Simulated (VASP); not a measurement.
CaCl2:

```
CELL_PARAMETERS angstrom
6.40524 0.00000 0.00000
0.00000 6.40524 0.00000
0.00000 0.00000 4.18433
ATOMIC_POSITIONS crystal
Ca 0.00000 0.00000 0.00000
Ca 0.50000 0.50000 0.50000
Cl 0.19680 0.80320 0.50000
Cl 0.30320 0.30320 0.00000
Cl 0.80320 0.19680 0.50000
Cl 0.69680 0.69680 0.00000
```

The cell comes from a database or a generator and needn't be the stable form of this composition.

```yaml
Program: VASP 6.6.1
Task: relaxation of cell and atoms
Functional: RPBE
Dispersion: D3
Potentials_or_basis: VASP PAW PBE potentials, release 64 (Ca_sv, Cl)
Cutoff: 600 eV
k_mesh: 4 × 4 × 7
Occupations: fermi-dirac, width 0.05 eV
Spin: no spin polarisation
```

At the start: pressure 0.8 GPa; volume 28.61 Å³/atom.

Where does the relaxation end?

Over 8 steps the energy falls by 2.0 meV/atom and the volume is 29.28 Å³/atom (+2.3 %); space group P4_2/mnm (No. 136, to 0.05 Å).

The path:
```tsv
step	energy change (eV)	largest force (eV/Å)	pressure (GPa)	volume (Å³)
1	0.0000	0.0340	0.82	171.67
2	-0.0114	0.0082	0.04	175.34
3	-0.0115	0.0110	0.04	175.61
4	-0.0116	0.0167	-0.06	176.15
5	-0.0116	0.0144	-0.03	175.91
6	-0.0116	0.0135	0.00	175.83
7	-0.0118	0.0108	0.00	175.78
8	-0.0121	0.0095	0.02	175.65
```

Final structure:
```cif
data_structure
_symmetry_space_group_name_H-M 'P 1'
_symmetry_Int_Tables_number 1
_cell_length_a 6.4315
_cell_length_b 6.4315
_cell_length_c 4.2465
_cell_angle_alpha 90.000
_cell_angle_beta 90.000
_cell_angle_gamma 90.000
_cell_volume 175.65
loop_
_atom_site_label
_atom_site_type_symbol
_atom_site_fract_x
_atom_site_fract_y
_atom_site_fract_z
_atom_site_occupancy
Ca1 Ca 0.00000 0.00000 0.00000 1
Ca2 Ca 0.50000 0.50000 0.50000 1
Cl1 Cl 0.19670 0.80330 0.50000 1
Cl2 Cl 0.30330 0.30330 0.00000 1
Cl3 Cl 0.80330 0.19670 0.50000 1
Cl4 Cl 0.69670 0.69670 0.00000 1
```

Caveat: the PAW data sets were made with another functional, which shifts forces and pressure a little.

Run time: the RPBE+D3 cell relaxation behind this (6 atoms in its input) needed 9.1 min on one MPI rank of Intel Xeon 6975P-C (Granite Rapids). Launch command: `mpirun -np 1 vasp_std > vasp.out`. The host was shared with other jobs, which can slow a run.
